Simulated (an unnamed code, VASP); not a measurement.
Li2O: VASP beside the unnamed code

```
Li O
1.0
     0.00000    2.34414    2.27486
     2.34414    0.00000    2.27486
     2.34414    2.34414    0.00000
Li O
2 1
Cartesian
  1.1721 1.1721 1.1374
  3.5162 3.5162 3.4123
  0.0000 0.0000 0.0000
```

Change from the starting cell: strain +0.015 along x and y, -0.015 along z, atoms carried along.

Alike in both runs: task single point; functional r2SCAN; k mesh 8 × 8 × 8; occupations gaussian, width 0.05 eV; no spin polarisation.

|  | VASP | unnamed code |
| --- | --- | --- |
| version | VASP 6.6.1 | unnamed code |
| potentials or method | VASP PAW PBE potentials, release 64 (Li_sv, O) | scalar-relativistic, plane waves, PAW |
| plane-wave cutoff (eV) | 520 | 500 |
| valence electrons in the cell | 12 | 12 |

The unnamed code gave:

* gap on the k mesh at the Fermi level (eV): 5.56
* least direct gap on the mesh (eV): 5.80

**Question.** What did VASP give for the same quantities?

**Answer.** gap on the k mesh at the Fermi level (eV): 5.52; least direct gap on the mesh (eV): 5.91.

 A k mesh can miss the band edges.

Cost of the runs:

|  | VASP | unnamed code |
| --- | --- | --- |
| wall time | not given | 3 s |
| run on | 1 core | 1 thread |
| processor | Intel Xeon Platinum 8488C (Sapphire Rapids) | Arm Neoverse V1 |
| launch command | `mpirun -np 1 vasp_std > vasp.out` | `dft run input.yaml --threads 1 --pin off --max-ram 2560MiB --backend cpu --events-out ev --progress --plain --runs-dir out` |

Each run was timed once on a host shared with other jobs, which can slow it. A time includes anything else that the run computed. The unnamed code was a development build. These times show the scale of the cost.
